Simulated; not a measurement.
# NaIn: varying the input

Aim: change settings of a sound input for NaIn at random, sound and unsound, see how each run ends, and step back from each failure until it runs.

Method: DFT PBE, scalar-relativistic, plane waves, PAW for the reference; the trials change it, as their inputs show.

9 further runs of the same task are left out: 1 that didn't finish, 8 set aside as unsound or not needed.

**1. Starting point**

The structure is cubic, space group Fd-3m (No. 227). The conventional cell has a = 7.332 Å, b = 7.332 Å, c = 7.332 Å, α = 90.00°, β = 90.00°, γ = 90.00°. Around Na (site symmetry -43m) lie 4 In at 3.17 Å and 4 Na at 3.17 Å. In (site symmetry -43m) is surrounded by 4 Na at 3.17 Å and 4 In at 3.17 Å.

Coordinates:

```cif
data_structure
_symmetry_space_group_name_H-M 'Fd-3m:1'
_symmetry_Int_Tables_number 227
_cell_length_a 7.3320
_cell_length_b 7.3320
_cell_length_c 7.3320
_cell_angle_alpha 90.000
_cell_angle_beta 90.000
_cell_angle_gamma 90.000
_cell_volume 394.16
loop_
_atom_site_label
_atom_site_type_symbol
_atom_site_symmetry_multiplicity
_atom_site_Wyckoff_symbol
_atom_site_fract_x
_atom_site_fract_y
_atom_site_fract_z
_atom_site_occupancy
Na1 Na 8 b 0.00000 0.00000 0.50000 1
In1 In 8 a 0.50000 0.00000 0.50000 1
```

The structure comes from the Crystallography Open Database; it is used as listed.

**2. The reference input**

input.yaml reads:

```yaml
crystal:
  lattice:
    - [0.0, 3.666, 3.666]
    - [3.666, 0.0, 3.666]
    - [3.666, 3.666, 0.0]
  atoms:
    - { symbol: Na, position: [0.0, 0.0, 0.0] }
    - { symbol: Na, position: [0.25, 0.25, 0.25] }
    - { symbol: In, position: [0.5, 0.5, 0.5] }
    - { symbol: In, position: [0.75, 0.75, 0.75] }
basis:
  ecutwfc: 420
kpoints:
  mp_grid: { grid: [4, 4, 4] }
hamiltonian:
  xc: pbe
scf:
  occupations: { method: gaussian, width: 0.1 }
output:
  forces: true
  stress: true
  eigenvalues: true
```

Its results, from an earlier run: -3542.2107 eV/atom at zero smearing, pressure 1.69 GPa, largest force 0.000 eV/Å, no gap on the mesh, in 7 SCF cycles and 3.3 s.

These settings were drawn at random to show what each does; none of the numbers is a converged property of the crystal. Energies are extrapolated to zero smearing. Many trials also carry a cap on SCF cycles, which stays when other changes are undone.

**3. Trial 1**

input.yaml, as its differences from that of step 2:

```diff
@@ -11,12 +11,16 @@
 basis:
-  ecutwfc: 420
+  ecutwfc: 380
 kpoints:
-  mp_grid: { grid: [4, 4, 4] }
+  mp_grid: { grid: [1, 3, 3], shift: [0.5, 0.5, 0] }
 hamiltonian:
-  xc: pbe
+  xc: revpbe
 scf:
-  occupations: { method: gaussian, width: 0.1 }
+  occupations: { method: fermi_dirac, width: "300 K" }
+  n_extra_bands: 1
+  mixing: { beta: 0.33 }
+  initial_density: { chi_scale: 0, normalization: atom }
+  max_iter: 68
 output:
   forces: true
-  stress: true
+  stress: false
   eigenvalues: true
```

On the command line:

```console
> dft run input.yaml --threads 1 --pin off --max-ram 1331MiB --backend cpu --events-out ev --progress --plain --runs-dir out
```

The program printed, shortened:

```text
Warning: basis.ecutwfc = 380 eV is below the records' recommended 420 eV, and the density's cutoff is lower with it unless basis.ecutrho_ratio is high enough to keep the records' density cutoff: compare with a run at a higher cutoff
Warning: crystal.symmetry: narrowed to the stabiliser of the k-point mesh — unitary ops 48 → 4; excluded 44 operations that carry a point of the 1×3×3 mesh (shift [0.5, 0.5, 0]) off the mesh (the run samples exactly the mesh kpoints.mp_grid names, as under crystal.symmetry.detect: false, [...]
Warning: RAYON_NUM_THREADS=1 ignored (pool sized by the plan → 1); use --threads N
scf.n_extra_bands = 1 over 22 filled bands (N_el = 44.0): the run solves 23 bands
[...]
Pseudopotentials: kind: paw
Pseudopotential: Na, paw, valence charge 9, recommended cutoff 420 eV (normal), Na.paw
Pseudopotential: In, paw, valence charge 13, recommended cutoff 420 eV (normal), In.paw
Functional definition: revPBE
[...]
Crystal: 4 atoms, lattice volume = 98.539 Å³
Basis set: ecut = 380 eV, 1639 PW (Γ), exchange–correlation on 72×72×72 points (8 copies of the dense FFT grid, shifted against one another)
Bands: 23, of which v1, the nominal top of the filled ones, is band 22 counted from 1 (21 counted from 0)
Symmetry: 4 space group operations
k-points: 4 of 9
[...]
SCF iter   1: F=—  HF=-14186.483978 eV  |F-HF|=—  |Δ(HF+E_count)|=         —  Δρ=1.76e-2  dr2=4.45e-1  ethr=3.10e-3  ⟨swp⟩=6.8  Hψ=394  notcnv=0
[...]
SCF iter   7: F=-14186.398164 eV  HF=-14186.398164 eV  |F-HF|=9.67e-9  |Δ(HF+E_count)|=   3.47e-7  Δρ=3.56e-6  dr2=1.49e-8  ethr=2.27e-10  ⟨swp⟩=5.2  Hψ=354  notcnv=0
[...]
SCF converged after 7 iterations
Free energy (F): -14186.398164 eV
[...]
E sigma→0 (E₀):  -14186.398164 eV
Entropy (-TS):   -0.000000 eV (-0.000 meV/atom)
Fermi energy:    7.091340 eV
[...]
--- Forces (eV/Å), atoms counted from 1 ---
  atom   1  Na    -0.03242284     0.00000000     0.00000000
  atom   2  Na     0.03242284     0.00000000     0.00000000
  atom   3  In     0.07350650     0.00000000     0.00000000
  atom   4  In    -0.07350650     0.00000000     0.00000000
[...]
--- Band table (eV) ---
  k-point 0: bands = ["-45.5221", "-45.5173", "-17.3540", "-17.3468", "-17.3424", "-17.3087", "-17.2883", "-17.2868", "-7.2583", "-7.2513", "-7.1861", "-7.1396", "-7.1019", "-7.0636", "-7.0036", "-6.9864", "-6.9411", "-6.9161", "1.0067", "2.8908", "5.6173", "6.6221", "8.2481"]
[...]
```

It took 2.1 s on 1 thread of an x86-64 CPU, shared host; peak memory 0.3 GiB.

The run converges in 7 SCF iterations on 4 irreducible k-points: largest force 0.074 eV/Å, gap between the k-points 0.90 eV. It warns that the cutoff lies under the recommended one; that the mesh lowers the symmetry. Forces of this functional on these PAW sets can be off by 10 %.

**4. Trial 2**

input.yaml, as its differences from that of step 2:

```diff
@@ -13,3 +13,3 @@
 kpoints:
-  mp_grid: { grid: [4, 4, 4] }
+  mp_grid: { grid: [2, 3, 1] }
 hamiltonian:
@@ -17,3 +17,3 @@
 scf:
-  occupations: { method: gaussian, width: 0.1 }
+  occupations: { method: methfessel_paxton, width: 0.032 }
 output:
```

On the command line:

```console
> dft run input.yaml --threads 1 --pin off --max-ram 1331MiB --backend cpu --events-out ev --progress --plain --runs-dir out
```

The program printed, shortened:

```text
Warning: crystal.symmetry: narrowed to the stabiliser of the k-point mesh — unitary ops 48 → 4; excluded 44 operations that carry a point of the 2×3×1 mesh (shift [0, 0, 0]) off the mesh (the run samples exactly the mesh kpoints.mp_grid names, as under crystal.symmetry.detect: false, and [...]
Warning: RAYON_NUM_THREADS=1 ignored (pool sized by the plan → 1); use --threads N
[...]
Pseudopotentials: kind: paw
Pseudopotential: Na, paw, valence charge 9, recommended cutoff 420 eV (normal), Na.paw
Pseudopotential: In, paw, valence charge 13, recommended cutoff 420 eV (normal), In.paw
Functional definition: PBE
[...]
Crystal: 4 atoms, lattice volume = 98.539 Å³
Basis set: ecut = 420 eV, 1917 PW (Γ), exchange–correlation on 72×72×72 points (8 copies of the dense FFT grid, shifted against one another)
Bands: 27, of which v1, the nominal top of the filled ones, is band 22 counted from 1 (21 counted from 0)
Symmetry: 4 space group operations
k-points: 4 of 6
[...]
SCF iter   1: F=—  HF=-14166.362355 eV  |F-HF|=—  |Δ(HF+E_count)|=         —  Δρ=8.95e-3  dr2=1.74e-1  ethr=1.77e-3  ⟨swp⟩=5.8  Hψ=462  notcnv=0
[...]
SCF iter   8: F=-14166.321616 eV  HF=-14166.321616 eV  |F-HF|=4.65e-8  |Δ(HF+E_count)|=   6.03e-7  S|Δr|=    0.00e0  Δρ=7.52e-6  dr2=6.09e-8  ethr=2.27e-10  ⟨swp⟩=8.8  Hψ=441  notcnv=0
[...]
SCF converged after 8 iterations
Stability not checked: this state was not tested for a lower state beside it, because cold or Methfessel-Paxton smearing, or corrected tetrahedra, fill the levels in a way that the test cannot read (fill_not_monotonic; see scf.lower_state_search)
Free energy (F): -14166.321616 eV
[...]
E sigma→0 (E₀):  -14166.321083 eV
Entropy (-TS):   -0.002131 eV (-0.533 meV/atom)
Fermi energy:    7.322003 eV
[...]
--- Forces (eV/Å), atoms counted from 1 ---
  atom   1  Na    -0.00087813     0.00087813     0.08255315
  atom   2  Na     0.00087813    -0.00087813    -0.08255315
  atom   3  In    -0.22207282     0.22207282    -0.40864530
  atom   4  In     0.22207282    -0.22207282     0.40864530
[...]
--- Stress (GPa, compression-positive) ---
        7.231231       6.015378      -0.637621
        6.015378       7.231231       0.637621
       -0.637621       0.637621       6.875288
  P = ⅓ Tr σ = 7.1126 GPa (71.126 kbar)
--- Band table (eV) ---
[... band rows left out ...]
[...]
```

It took 2.7 s on 1 thread of an x86-64 CPU, shared host; peak memory 0.33 GiB.

The run converges in 8 SCF iterations on 4 irreducible k-points: energy 630 meV per atom above the reference, pressure 7.11 GPa, largest force 0.515 eV/Å, no gap on the mesh. It warns that the mesh lowers the symmetry.

**5. Trial 3**

input.yaml, as its differences from that of step 2:

```diff
@@ -16,2 +16,3 @@
   xc: pbe
+  dispersion: d4
 scf:
```

On the command line:

```console
> dft run input.yaml --threads 1 --pin off --max-ram 1331MiB --backend cpu --events-out ev --progress --plain --runs-dir out
```

The program printed, shortened:

```text
[...]
SCF converged after 7 iterations
Free energy (F): -14169.450441 eV
[...]
E sigma→0 (E₀):  -14169.438136 eV
Entropy (-TS):   -0.024610 eV (-6.153 meV/atom)
Fermi energy:    7.373246 eV
[...]
--- Forces (eV/Å), atoms counted from 1 ---
  atom   1  Na     0.00000000    -0.00000000     0.00000000
  atom   2  Na     0.00000000     0.00000000     0.00000000
  atom   3  In     0.00000000    -0.00000000    -0.00000000
  atom   4  In    -0.00000000    -0.00000000     0.00000000
[...]
--- Stress (GPa, compression-positive) ---
        0.655759      -0.000000      -0.000000
        0.000000       0.655759       0.000000
       -0.000000      -0.000000       0.655759
  P = ⅓ Tr σ = 0.6558 GPa (6.558 kbar)
--- Band table (eV; the first three rows and the last of 8) ---
  k-point 0: bands = ["-45.6132", "-45.6019", "-17.5573", "-17.5573", "-17.5573", "-17.5112", "-17.5112", "-17.5112", "-7.1659", "-7.1659", "-7.1659", "-7.1407", "-7.1407", "-6.9312", "-6.9312", "-6.9312", "-6.9098", "-6.9098", "-0.5700", "6.9052", "8.1187", "8.1187", "8.1187", "8.9322", [...]
[...]
```

It took 3 s on 1 thread of an x86-64 CPU, shared host; peak memory 0.35 GiB.

The run converges in 7 SCF iterations on 8 irreducible k-points: pressure 0.66 GPa, no gap on the mesh.

**6. Trial 4**

input.yaml, as its differences from that of step 2:

```diff
@@ -11,9 +11,13 @@
 basis:
-  ecutwfc: 420
+  ecutwfc: 250
+  ecutrho_ratio: 10
 kpoints:
-  mp_grid: { grid: [4, 4, 4] }
+  mp_grid: { grid: [1, 1, 1], shift: [0.5, 0.5, 0] }
 hamiltonian:
   xc: pbe
+  hubbard: { sites: [{ species: In, l: p, u_eff: 3.0, u: 4.0 }] }
 scf:
-  occupations: { method: gaussian, width: 0.1 }
+  occupations: { method: gaussian }
+  n_extra_bands: 30
+  max_iter: 56
 output:
@@ -22 +26,2 @@
   eigenvalues: true
+  efg: {}
```

On the command line:

```console
> dft run input.yaml --threads 1 --pin off --max-ram 1331MiB --backend cpu --events-out ev --progress --plain --runs-dir out
```

The program printed:

```text
Error: inconsistent input (hamiltonian.hubbard.sites[].u_eff, hamiltonian.hubbard.sites[].u, hamiltonian.hubbard.sites[].exx): hamiltonian.hubbard: set exactly one of `u_eff:` (Dudarev), `u:`/`j:` (Liechtenstein), or `exx:` (on-site exact exchange) on an entry
```

It took 0.28 s on 1 thread, shared host; peak memory 0.09 GiB.

The program refuses the input.

(Part 1 of 2 ends here.)
